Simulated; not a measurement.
**Polymorphs of GeS₂**

Computed with DFT PBE, scalar-relativistic, plane waves, PAW. Settings: cutoff 420 eV, Γ-centred meshes no coarser than 0.19 Å⁻¹ for metals and 0.3 Å⁻¹ for insulators (2π included), Gaussian smearing.

Temperature and zero-point effects are left out. Larger cells and other orderings weren't all tried, so the list isn't exhaustive. Weakly bound directions are ill-defined at this level, which has no dispersion term (GeS2 P4_2/nmc). No run is spin-polarised.

| # | started from | space group | atoms | V (Å³/atom) | ΔE (meV/atom) | gap on mesh (eV) |
| --- | --- | --- | --- | --- | --- | --- |
| 1 | database cell | Fdd2 (No. 43) | 18 | 29.7 | 0 | 2.20 |
| 2 | database cell | I-42d (No. 122) | 6 | 25.5 | 18 | 2.53 |
| 3 | database cell | P4_2/nmc (No. 137) | 6 | 26.8 | 51 | 1.08 |

The lowest structure: Space group Fdd2 (No. 43), orthorhombic, a = 11.063 Å, b = 23.039 Å, c = 8.387 Å. Ge on Wyckoff site b (4 atoms of the primitive cell) has 4 S at 2.25–2.26 Å; around Ge on Wyckoff site a (2 atoms of the primitive cell) lie 4 S at 2.25 Å; around S on Wyckoff site b (4 atoms of the primitive cell) lie 2 Ge at 2.25 Å; around S on Wyckoff site b (4 atoms of the primitive cell) lie 2 Ge at 2.25–2.26 Å; around S on Wyckoff site b (4 atoms of the primitive cell) lie 2 Ge at 2.25 Å. Its energy against the elements is -0.335 eV/atom. Energies over the elements count from the lowest elemental structures computed at the same level, with no empirical corrections.

```xyz
18
Lattice="0.0000 11.5194 4.1936 5.5315 0.0000 4.1936 5.5315 11.5194 0.0000" Properties=species:S:1:pos:R:3 pbc="T T T"
Ge    1.5437    3.1515    2.1522
Ge    5.5315   11.5194    2.0060
Ge    2.7658    5.7597    4.1028
Ge    3.9878    8.3680    2.1522
Ge    6.7535   20.4306    4.2490
Ge    9.8410   14.1277    4.2490
S     9.2486   12.0889    4.9913
S     6.5371    2.9512    4.1671
S     6.4829   16.7097    2.8945
S     7.8036   18.9311    5.5561
S     4.5259   20.0876    4.1671
S     5.0378    9.8675    3.4593
S     4.5801    6.3292    2.8945
S     1.8144   10.9500    4.9913
S     8.7909   15.6272    5.5561
S     1.7601    8.7110    2.0703
S     3.7714    2.8085    2.0703
S     6.0252   13.1714    3.4593
```

The second: Space group I-42d (No. 122), tetragonal, a = 5.793 Å, c = 9.109 Å. Ge has 4 S at 2.25 Å; S is coordinated by 2 Ge at 2.25 Å.

Question: Which structure would take over first under pressure, if all were incompressible?

Answer: Number 2, I-42d (No. 122), has the least ΔE/ΔV: 18 meV/atom over 29.69 − 25.47 Å³/atom, about 0.69 GPa. This crude estimate ignores compression.

Time and hardware: 7 of the runs behind this (inputs of 2 to 36 atoms) needed 1.4 s to 4.5 min of wall time each (median 32 s), on 1 to 10 threads of various Arm Neoverse and Intel Xeon processors (where recorded). Launch command of the longest: `dft run input.yaml --threads 4 --pin off --max-ram 10240MiB --backend cpu --events-out ev --progress --plain --runs-dir out`. Some hosts were shared, and the program was a development build.
